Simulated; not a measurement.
A relaxation computed with an electronic-structure code, from input to last step.

```yaml
crystal:
  lattice:
    - [4.0416538598, 7.0003498318, 6.6411715153]
    - [-8.0833077197, 0.0, 6.6411715153]
    - [4.0416538598, -7.0003498318, 6.6411715153]
  atoms:
    - { symbol: Al, position: [0.1668983735, 0.5002317068, 0.3335650401] }
    - { symbol: Al, position: [0.5002317068, 0.8335650401, 0.6668983735] }
    - { symbol: Al, position: [0.3335650401, 0.6668983735, 0.0002317068] }
    - { symbol: Al, position: [0.3335650401, 0.1668983735, 0.5002317068] }
    - { symbol: Al, position: [0.1668983735, 0.0002317068, 0.8335650401], spin: 0.1 }
    - { symbol: Al, position: [0.5002317068, 0.3335650401, 0.1668983735] }
    - { symbol: Al, position: [0.8335650401, 0.6668983735, 0.5002317068] }
    - { symbol: Al, position: [0.6668983735, 0.5002317068, 0.8335650401] }
    - { symbol: Al, position: [0.0002317068, 0.8335650401, 0.1668983735], spin: 0.1 }
    - { symbol: Al, position: [0.6668983735, 0.0002317068, 0.3335650401] }
    - { symbol: Al, position: [0.0002317068, 0.3335650401, 0.6668983735] }
    - { symbol: Al, position: [0.8335650401, 0.1668983735, 0.0002317068], spin: 0.1 }
    - { symbol: Al, position: [0.3335650401, 0.5002317068, 0.6668983735] }
    - { symbol: Al, position: [0.6668983735, 0.8335650401, 0.0002317068] }
    - { symbol: Al, position: [0.5002317068, 0.6668983735, 0.3335650401] }
    - { symbol: Al, position: [0.5002317068, 0.1668983735, 0.8335650401] }
    - { symbol: Al, position: [0.3335650401, 0.0002317068, 0.1668983735] }
    - { symbol: Al, position: [0.6668983735, 0.3335650401, 0.5002317068] }
    - { symbol: Al, position: [0.0002317068, 0.6668983735, 0.8335650401] }
    - { symbol: Al, position: [0.8335650401, 0.5002317068, 0.1668983735] }
    - { symbol: Al, position: [0.1668983735, 0.8335650401, 0.5002317068] }
    - { symbol: Al, position: [0.8335650401, 0.0002317068, 0.6668983735] }
    - { symbol: Al, position: [0.1668983735, 0.3335650401, 0.0002317068] }
    - { symbol: Al, position: [0.0002317068, 0.1668983735, 0.3335650401] }
    - { symbol: As, position: [0.2917682932, 0.6251016265, 0.4584349599] }
    - { symbol: As, position: [0.6251016265, 0.9584349599, 0.7917682932] }
    - { symbol: As, position: [0.4584349599, 0.7917682932, 0.1251016265] }
    - { symbol: As, position: [0.4584349599, 0.2917682932, 0.6251016265] }
    - { symbol: As, position: [0.2917682932, 0.1251016265, 0.9584349599], spin: 0.1 }
    - { symbol: As, position: [0.6251016265, 0.4584349599, 0.2917682932] }
    - { symbol: As, position: [0.9584349599, 0.7917682932, 0.6251016265] }
    - { symbol: As, position: [0.7917682932, 0.6251016265, 0.9584349599] }
    - { symbol: As, position: [0.1251016265, 0.9584349599, 0.2917682932], spin: 0.1 }
    - { symbol: As, position: [0.7917682932, 0.1251016265, 0.4584349599] }
    - { symbol: As, position: [0.1251016265, 0.4584349599, 0.7917682932] }
    - { symbol: As, position: [0.9584349599, 0.2917682932, 0.1251016265], spin: 0.1 }
    - { symbol: As, position: [0.4584349599, 0.6251016265, 0.7917682932] }
    - { symbol: As, position: [0.7917682932, 0.9584349599, 0.1251016265], spin: 0.1 }
    - { symbol: As, position: [0.6251016265, 0.7917682932, 0.4584349599] }
    - { symbol: As, position: [0.6251016265, 0.2917682932, 0.9584349599] }
    - { symbol: As, position: [0.4584349599, 0.1251016265, 0.2917682932] }
    - { symbol: As, position: [0.7917682932, 0.4584349599, 0.6251016265] }
    - { symbol: As, position: [0.1251016265, 0.7917682932, 0.9584349599], spin: 0.1 }
    - { symbol: As, position: [0.9584349599, 0.6251016265, 0.2917682932] }
    - { symbol: As, position: [0.2917682932, 0.9584349599, 0.6251016265] }
    - { symbol: As, position: [0.9584349599, 0.1251016265, 0.7917682932], spin: 0.1 }
    - { symbol: As, position: [0.2917682932, 0.4584349599, 0.1251016265] }
    - { symbol: As, position: [0.1251016265, 0.2917682932, 0.4584349599] }
    - { symbol: H, position: [0.0595238095, 0.0595238095, 0.0595238095], spin: 0.1 }
  host:
    lattice:
      - [4.0416538598, 0.0, 0.0]
      - [-2.0208269299, 3.5001749159, 0.0]
      - [0.0, 0.0, 6.6411715153]
    atoms:
      - { symbol: Al, position: [0.3333333333, 0.6666666667, 0.0006951204] }
      - { symbol: Al, position: [0.6666666667, 0.3333333333, 0.5006951204] }
      - { symbol: As, position: [0.3333333333, 0.6666666667, 0.3753048796] }
      - { symbol: As, position: [0.6666666667, 0.3333333333, 0.8753048796] }
basis:
  ecutwfc: 420
  xc_grid: 2
kpoints:
  mp_grid: { grid: [2, 2, 2], shift: [0.5, 0.5, 0.5] }
hamiltonian:
  xc: pbe
scf:
  occupations: { method: gaussian, width: 0.01 }
output:
  forces: true
  stress: false
  eigenvalues: true
  populations: true
  charged_corrections:
    defect_position: [0.05952381, 0.05952381, 0.05952381]
    epsilon: [[11.2462, 0.0, 0.0], [0.0, 11.2462, 0.0], [0.0, 0.0, 12.0316]]
  write_density: true
  write_potential: true
  elf: true
  volumetric_format: npy
magnetization:
  spin_polarized: true
relax:
  adjacent_minimum: "off"
  f_tol: 0.025
  max_steps: 45
```

```bash
dft run input.yaml --threads 4 --pin off --max-ram 10240MiB --backend cpu --events-out ev --progress --plain --runs-dir out
```

The calculation used an electronic-structure code, DFT PBE, scalar-relativistic, plane waves, PAW.

The cell holds a point defect: H interstitial, neutral.

Of 7 frames 4 are shown, positions in Å and forces in eV/Å; the SCF threshold varies from step to step.

```xyz
49
Lattice="4.0417 7.0003 6.6412 -8.0833 0.0000 6.6412 4.0417 -7.0003 6.6412" Properties=species:S:1:pos:R:3:forces:R:3 pbc="T T T" step=1 free_energy_over_end_meV_per_atom=2.79
Al   -2.0208   -1.1667    6.6458    0.0045    0.0008   -0.0025
Al   -2.0208   -1.1667   13.2870    0.0046    0.0051   -0.0017
Al   -4.0417    2.3335    6.6458   -0.0110   -0.0070   -0.0157
Al    2.0208   -1.1667    6.6458   -0.0030    0.0035   -0.0025
Al    4.0417   -4.6669    6.6458   -0.0007   -0.2448    0.0517
Al    0.0000    2.3335    6.6458   -0.0015   -0.0043   -0.0025
Al    0.0000    2.3335   13.2870    0.0021   -0.0065   -0.0017
Al    2.0208   -1.1667   13.2870   -0.0067    0.0015   -0.0017
Al   -6.0625   -1.1667    6.6458   -0.2117    0.1230    0.0517
Al    4.0417    2.3335    6.6458   -0.0006    0.0130   -0.0157
Al    0.0000   -4.6669    6.6458    0.0115   -0.0060   -0.0157
Al    2.0208    5.8336    6.6458    0.2123    0.1218    0.0517
Al    0.0000   -2.3335    9.9664    0.0011   -0.0064    0.0068
Al   -4.0417    4.6669    9.9664   -0.0009   -0.0146    0.0221
Al   -2.0208    1.1667    9.9664   -0.0061    0.0022    0.0068
Al    4.0417   -2.3335    9.9664    0.0027    0.0690    0.0272
Al    2.0208    1.1667    3.3252    0.0169    0.0098    0.0143
Al    2.0208    1.1667    9.9664    0.0050    0.0042    0.0068
Al   -2.0208   -5.8336    9.9664    0.0131    0.0065    0.0221
Al    0.0000    4.6669    9.9664   -0.0611   -0.0321    0.0272
Al   -4.0417   -2.3335    9.9664    0.0584   -0.0368    0.0272
Al    6.0625    1.1667    9.9664   -0.0122    0.0080    0.0221
Al   -2.0208    1.1667    3.3252   -0.0170    0.0097    0.0143
Al    0.0000   -2.3335    3.3252    0.0001   -0.0196    0.0143
As   -2.0208   -1.1667    9.1336   -0.0024    0.0032   -0.0050
As   -2.0208   -1.1667   15.7748   -0.0008   -0.0040   -0.0081
As   -4.0417    2.3335    9.1336    0.0020   -0.0032   -0.0101
As    2.0208   -1.1667    9.1336   -0.0015   -0.0037   -0.0050
As    4.0417   -4.6669    9.1336   -0.0003   -0.0282    0.0086
As    0.0000    2.3335    9.1336    0.0040    0.0005   -0.0050
As    0.0000    2.3335   15.7748   -0.0030    0.0027   -0.0081
As    2.0208   -1.1667   15.7748    0.0039    0.0013   -0.0081
As   -6.0625   -1.1667    9.1336   -0.0243    0.0144    0.0086
As    4.0417    2.3335    9.1336   -0.0038   -0.0002   -0.0101
As    0.0000   -4.6669    9.1336    0.0017    0.0034   -0.0101
As    2.0208    5.8336    9.1336    0.0246    0.0138    0.0086
As    0.0000   -2.3335   12.4542    0.0016    0.0030    0.0005
As   -4.0417    4.6669   12.4542    0.0006   -0.0699   -0.0544
As   -2.0208    1.1667   12.4542    0.0018   -0.0029    0.0005
As    4.0417   -2.3335   12.4542   -0.0273   -0.0181   -0.0010
As    2.0208    1.1667    5.8130   -0.0019   -0.0034    0.0009
As    2.0208    1.1667   12.4542   -0.0034   -0.0001    0.0005
As   -2.0208   -5.8336   12.4542    0.0602    0.0355   -0.0544
As    0.0000    4.6669   12.4542    0.0293   -0.0146   -0.0010
As   -4.0417   -2.3335   12.4542   -0.0020    0.0327   -0.0010
As    6.0625    1.1667   12.4542   -0.0609    0.0344   -0.0544
As   -2.0208    1.1667    5.8130    0.0039    0.0001    0.0009
As    0.0000   -2.3335    5.8130   -0.0020    0.0034    0.0009
H     0.0000    0.0000    1.1859    0.0000    0.0000   -0.1014
49
Lattice="4.0417 7.0003 6.6412 -8.0833 0.0000 6.6412 4.0417 -7.0003 6.6412" Properties=species:S:1:pos:R:3:forces:R:3 pbc="T T T" step=3 free_energy_over_end_meV_per_atom=1.33
Al   -2.0371   -1.1671    6.6522   -0.0047   -0.0039    0.0017
Al   -2.0276   -1.1796   13.2821   -0.0049   -0.0035   -0.0057
Al   -4.0310    2.3399    6.6467    0.0115    0.0091    0.0178
Al    2.0293   -1.1806    6.6522    0.0058   -0.0021    0.0017
Al    4.0415   -4.7455    6.6707    0.0016   -0.0117    0.0327
Al    0.0078    2.3478    6.6522   -0.0010    0.0061    0.0017
Al   -0.0078    2.3458   13.2821   -0.0006    0.0059   -0.0057
Al    2.0354   -1.1662   13.2821    0.0054   -0.0025   -0.0057
Al   -6.1305   -1.1273    6.6707   -0.0109    0.0045    0.0327
Al    4.0419    2.3210    6.6467    0.0021   -0.0145    0.0178
Al   -0.0109   -4.6609    6.6467   -0.0136    0.0054    0.0178
Al    2.0889    5.8728    6.6707    0.0093    0.0072    0.0327
Al    0.0023   -2.3326    9.9696   -0.0018   -0.0029   -0.0015
Al   -4.0422    4.6644    9.9502    0.0002    0.0129   -0.0260
Al   -2.0212    1.1643    9.9696   -0.0017    0.0030   -0.0015
Al    4.0482   -2.3186    9.9876   -0.0044   -0.0351   -0.0081
Al    2.0222    1.1655    3.3434   -0.0119   -0.0054   -0.0006
Al    2.0189    1.1683    9.9696    0.0034   -0.0001   -0.0015
Al   -2.0184   -5.8328    9.9502   -0.0113   -0.0063   -0.0260
Al   -0.0161    4.6651    9.9876    0.0326    0.0138   -0.0081
Al   -4.0321   -2.3465    9.9876   -0.0282    0.0213   -0.0081
Al    6.0605    1.1684    9.9502    0.0111   -0.0066   -0.0260
Al   -2.0204    1.1685    3.3434    0.0106   -0.0076   -0.0006
Al   -0.0018   -2.3340    3.3434    0.0013    0.0130   -0.0006
As   -2.0222   -1.1692    9.1406   -0.0025   -0.0052    0.0071
As   -2.0204   -1.1665   15.7678   -0.0008    0.0037    0.0107
As   -4.0438    2.3272    9.1334   -0.0013   -0.0014    0.0024
As    2.0237   -1.1667    9.1406    0.0058    0.0005    0.0071
As    4.0432   -4.6679    9.1581   -0.0009    0.0427    0.0115
As   -0.0015    2.3359    9.1406   -0.0033    0.0048    0.0071
As    0.0000    2.3329   15.7678    0.0036   -0.0012    0.0107
As    2.0204   -1.1665   15.7678   -0.0028   -0.0025    0.0107
As   -6.0641   -1.1676    9.1581    0.0374   -0.0205    0.0115
As    4.0373    2.3385    9.1334   -0.0006    0.0018    0.0024
As    0.0065   -4.6656    9.1334    0.0019   -0.0004    0.0024
As    2.0209    5.8354    9.1581   -0.0365   -0.0221    0.0115
As    0.0079   -2.3299   12.4559   -0.0026    0.0008   -0.0006
As   -4.0414    4.6410   12.4313    0.0003    0.0019    0.0065
As   -2.0217    1.1581   12.4559    0.0020    0.0018   -0.0006
As    4.0807   -2.3120   12.4762   -0.0106   -0.0043   -0.0003
As    2.0208    1.1574    5.8272   -0.0020    0.0013    0.0016
As    2.0138    1.1718   12.4559    0.0006   -0.0027   -0.0006
As   -1.9985   -5.8205   12.4313   -0.0018   -0.0007    0.0065
As   -0.0381    4.6900   12.4762    0.0090   -0.0070   -0.0003
As   -4.0427   -2.3780   12.4762    0.0016    0.0113   -0.0003
As    6.0400    1.1794   12.4313    0.0015   -0.0012    0.0065
As   -2.0127    1.1714    5.8272   -0.0001   -0.0024    0.0016
As   -0.0081   -2.3288    5.8272    0.0021    0.0011    0.0016
H     0.0000    0.0000    0.9068    0.0000    0.0000   -0.1481
49
Lattice="4.0417 7.0003 6.6412 -8.0833 0.0000 6.6412 4.0417 -7.0003 6.6412" Properties=species:S:1:pos:R:3:forces:R:3 pbc="T T T" step=5 free_energy_over_end_meV_per_atom=0.18
Al   -2.0427   -1.1688    6.6615    0.0020    0.0041    0.0055
Al   -2.0316   -1.1841   13.2852    0.0044    0.0001    0.0039
Al   -4.0207    2.3462    6.6606    0.0088    0.0038    0.0047
Al    2.0335   -1.1846    6.6615   -0.0046   -0.0003    0.0055
Al    4.0422   -4.7659    6.6881   -0.0004    0.0152   -0.0105
Al    0.0092    2.3534    6.6615    0.0026   -0.0038    0.0055
Al   -0.0097    2.3514   13.2852   -0.0021   -0.0038    0.0039
Al    2.0412   -1.1673   13.2852   -0.0023    0.0037    0.0039
Al   -6.1485   -1.1177    6.6881    0.0134   -0.0073   -0.0105
Al    4.0422    2.3089    6.6606   -0.0012   -0.0095    0.0047
Al   -0.0215   -4.6551    6.6606   -0.0077    0.0058    0.0047
Al    2.1063    5.8836    6.6881   -0.0130   -0.0079   -0.0105
Al    0.0021   -2.3321    9.9760   -0.0003   -0.0024    0.0023
Al   -4.0429    4.6700    9.9449    0.0005   -0.0014    0.0002
Al   -2.0207    1.1642    9.9760   -0.0020    0.0014    0.0023
Al    4.0472   -2.3245    9.9990   -0.0020   -0.0022    0.0072
Al    2.0156    1.1627    3.3521    0.0026    0.0015    0.0024
Al    2.0186    1.1678    9.9760    0.0022    0.0010    0.0023
Al   -2.0229   -5.8362    9.9449    0.0010    0.0011    0.0002
Al   -0.0105    4.6672    9.9990    0.0029   -0.0006    0.0072
Al   -4.0367   -2.3427    9.9990   -0.0009    0.0028    0.0072
Al    6.0657    1.1662    9.9449   -0.0015    0.0003    0.0002
Al   -2.0148    1.1642    3.3521   -0.0026    0.0015    0.0024
Al   -0.0009   -2.3269    3.3521    0.0000   -0.0030    0.0024
As   -2.0240   -1.1706    9.1504   -0.0008   -0.0003    0.0027
As   -2.0246   -1.1679   15.7723   -0.0022   -0.0010    0.0019
As   -4.0466    2.3259    9.1458   -0.0007    0.0002    0.0025
As    2.0258   -1.1676    9.1504    0.0007   -0.0006    0.0027
As    4.0424   -4.6612    9.1691    0.0001   -0.0084   -0.0045
As   -0.0018    2.3382    9.1504    0.0002    0.0009    0.0027
As    0.0009    2.3373   15.7723    0.0002    0.0024    0.0019
As    2.0237   -1.1694   15.7723    0.0020   -0.0014    0.0019
As   -6.0579   -1.1702    9.1691   -0.0074    0.0041   -0.0045
As    4.0376    2.3415    9.1458    0.0005    0.0005    0.0025
As    0.0090   -4.6674    9.1458    0.0002   -0.0007    0.0025
As    2.0155    5.8315    9.1691    0.0072    0.0043   -0.0045
As    0.0096   -2.3279   12.4624    0.0007    0.0022    0.0030
As   -4.0418    4.6267   12.4326   -0.0006   -0.0063    0.0049
As   -2.0208    1.1556   12.4624    0.0015   -0.0017    0.0030
As    4.0901   -2.3070   12.4861    0.0065    0.0026    0.0021
As    2.0190    1.1546    5.8369   -0.0017   -0.0016    0.0010
As    2.0112    1.1723   12.4624   -0.0022   -0.0005    0.0030
As   -1.9859   -5.8136   12.4326    0.0058    0.0026    0.0049
As   -0.0472    4.6957   12.4861   -0.0055    0.0043    0.0021
As   -4.0430   -2.3887   12.4861   -0.0010   -0.0069    0.0021
As    6.0277    1.1870   12.4326   -0.0052    0.0037    0.0049
As   -2.0094    1.1712    5.8369    0.0022   -0.0007    0.0010
As   -0.0095   -2.3258    5.8369   -0.0005    0.0022    0.0010
H     0.0000    0.0000    0.5168    0.0000    0.0000   -0.0874
49
Lattice="4.0417 7.0003 6.6412 -8.0833 0.0000 6.6412 4.0417 -7.0003 6.6412" Properties=species:S:1:pos:R:3:forces:R:3 pbc="T T T" step=7 free_energy_over_end_meV_per_atom=0.00
Al   -2.0423   -1.1657    6.6684    0.0001    0.0007   -0.0024
Al   -2.0310   -1.1861   13.2932    0.0017    0.0003    0.0003
Al   -4.0102    2.3503    6.6683    0.0021   -0.0002   -0.0007
Al    2.0307   -1.1859    6.6684   -0.0007   -0.0003   -0.0024
Al    4.0419   -4.7628    6.6778    0.0003   -0.0013    0.0217
Al    0.0116    2.3515    6.6684    0.0006   -0.0005   -0.0024
Al   -0.0117    2.3519   13.2932   -0.0006   -0.0016    0.0003
Al    2.0427   -1.1658   13.2932   -0.0011    0.0013    0.0003
Al   -6.1457   -1.1190    6.6778   -0.0013    0.0004    0.0217
Al    4.0405    2.2978    6.6683   -0.0012   -0.0017   -0.0007
Al   -0.0303   -4.6481    6.6683   -0.0008    0.0019   -0.0007
Al    2.1038    5.8818    6.6778    0.0010    0.0009    0.0217
Al    0.0011   -2.3316    9.9834    0.0004   -0.0009   -0.0025
Al   -4.0417    4.6702    9.9497    0.0004   -0.0085   -0.0017
Al   -2.0198    1.1648    9.9834   -0.0009    0.0001   -0.0025
Al    4.0452   -2.3308   10.0019   -0.0018   -0.0084    0.0007
Al    2.0151    1.1622    3.3520   -0.0089   -0.0059   -0.0077
Al    2.0186    1.1668    9.9834    0.0006    0.0008   -0.0025
Al   -2.0237   -5.8353    9.9497    0.0071    0.0046   -0.0017
Al   -0.0041    4.6687   10.0019    0.0082    0.0026    0.0007
Al   -4.0412   -2.3379   10.0019   -0.0064    0.0058    0.0007
Al    6.0654    1.1651    9.9497   -0.0076    0.0039   -0.0017
Al   -2.0140    1.1641    3.3520    0.0096   -0.0048   -0.0077
Al   -0.0011   -2.3263    3.3520   -0.0006    0.0107   -0.0077
As   -2.0246   -1.1697    9.1567    0.0023    0.0000    0.0020
As   -2.0258   -1.1699   15.7797   -0.0003    0.0014    0.0008
As   -4.0449    2.3260    9.1518    0.0033    0.0019    0.0023
As    2.0252   -1.1685    9.1567   -0.0012    0.0020    0.0020
As    4.0425   -4.6639    9.1618    0.0006   -0.0049   -0.0018
As   -0.0007    2.3382    9.1567   -0.0011   -0.0020    0.0020
As   -0.0003    2.3394   15.7797    0.0013   -0.0005    0.0008
As    2.0261   -1.1694   15.7797   -0.0011   -0.0009    0.0008
As   -6.0603   -1.1690    9.1618   -0.0045    0.0020   -0.0018
As    4.0368    2.3400    9.1518    0.0000   -0.0038    0.0023
As    0.0081   -4.6660    9.1518   -0.0033    0.0019    0.0023
As    2.0178    5.8329    9.1618    0.0040    0.0029   -0.0018
As    0.0115   -2.3257   12.4695    0.0000    0.0034    0.0015
As   -4.0416    4.6152   12.4369   -0.0001    0.0040   -0.0078
As   -2.0198    1.1529   12.4695    0.0029   -0.0017    0.0015
As    4.0878   -2.3098   12.4887   -0.0006   -0.0015   -0.0050
As    2.0174    1.1512    5.8378   -0.0022   -0.0013    0.0031
As    2.0084    1.1728   12.4695   -0.0030   -0.0017    0.0015
As   -1.9761   -5.8077   12.4369   -0.0034   -0.0021   -0.0078
As   -0.0436    4.6951   12.4887    0.0016    0.0002   -0.0050
As   -4.0443   -2.3853   12.4887   -0.0010    0.0013   -0.0050
As    6.0177    1.1925   12.4369    0.0035   -0.0019   -0.0078
As   -2.0056    1.1716    5.8378    0.0023   -0.0013    0.0031
As   -0.0118   -2.3227    5.8378    0.0000    0.0026    0.0031
H     0.0000    0.0000    0.3531    0.0000    0.0000   -0.0088
```

Time: 7.9 min on 4 threads of Oxide Virtual Turin-like Processor (Zen 5) (shared host), peak memory 5.2 GiB.